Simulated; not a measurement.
Field gradients at the nuclei in TiZn2O4

The cell is a computed structure from the Materials Project (it need not be an observed phase), taken as it stands.

```
Ti Zn O
1.0
     6.07598    0.00000    0.00000
     0.00000    6.07598    0.00000
     0.00000    0.00000    8.51564
Ti Zn O
4 8 16
Cartesian
  3.0380 1.4538 0.0000
  4.6221 3.0380 2.1289
  1.4538 3.0380 6.3867
  3.0380 4.6221 4.2578
  1.5357 1.5357 3.1934
  4.5402 1.5357 5.3223
  1.5357 4.5402 1.0645
  4.5402 4.5402 7.4512
  0.0000 1.4880 0.0000
  4.5880 0.0000 2.1289
  1.4880 0.0000 6.3867
  0.0000 4.5880 4.2578
  5.9172 4.4615 2.1232
  1.6145 5.9172 4.2521
  4.4615 0.1588 8.5099
  5.9172 1.6145 2.1346
  0.1588 4.4615 6.3924
  0.1588 1.6145 6.3810
  4.4615 5.9172 4.2635
  1.6145 0.1588 0.0057
  3.1244 1.6182 1.9754
  4.4578 3.1244 4.1043
  1.6182 2.9516 8.3621
  3.1244 4.4578 2.2824
  2.9516 1.6182 6.5402
  2.9516 4.4578 6.2332
  1.6182 3.1244 4.4113
  4.4578 2.9516 0.1535
```

Atoms are numbered from 1 in the order listed; like atoms form one site, named after its first atom.

All values are calculated (DFT, r2SCAN, plane waves and PAW, scalar-relativistic, 500 eV cutoff, Γ-centred 4×4×3 k-points, Fermi–Dirac smearing 0.02 eV), not measured.

Conventions: |V_zz| ≥ |V_yy| ≥ |V_xx|, η = (V_xx − V_yy)/V_zz, C_Q = eQV_zz/h.

47Ti: I = 5/2, Q = 302.0 mb; Zn-67: I = 5/2, Q = 122.0 mb; 17O: I = 5/2, Q = -25.58 mb. Q values from Pyykkö, Mol. Phys. 116, 1328 (2018).

```tsv
site	atoms (order as listed)	first shell	V_zz (10²¹ V/m²)	η	C_Q (MHz)
Ti	1, 2, 3, 4	6 O at 1.92–2.07 Å	-0.53	0.29	-3.87
Zn5	5, 6, 7, 8	4 O at 2.00 Å	0.60	0.34	1.78
Zn9	9, 10, 11, 12	6 O at 2.09–2.19 Å	-1.47	0.49	-4.33
O13	13, 14, 15, 16, 17, 18, …	1 Ti at 1.92 Å, 3 Zn at 2.00–2.14 Å	3.07	0.34	-1.90
O21	21, 22, 23, 24, 25, 26, …	2 Ti at 1.98–2.07 Å, 2 Zn at 2.00–2.19 Å	3.26	0.23	-2.02
```

At this cell the r2SCAN pressure is -7 GPa, so with r2SCAN the cell would shrink if it were relaxed. The entry's cell may itself be off. With these PAW files V_zz is typically within 2 to 3 % of all-electron values, but misses above 10 % occur on Zn.

The run behind this (28 atoms in its input) took 3.6 min (wall time) on one thread of Arm Neoverse V1. Command: `dft run input.yaml --threads 1 --pin off --max-ram 2560MiB --backend cpu --events-out ev --progress --plain --runs-dir out`. The host was shared, and the program was a development build.
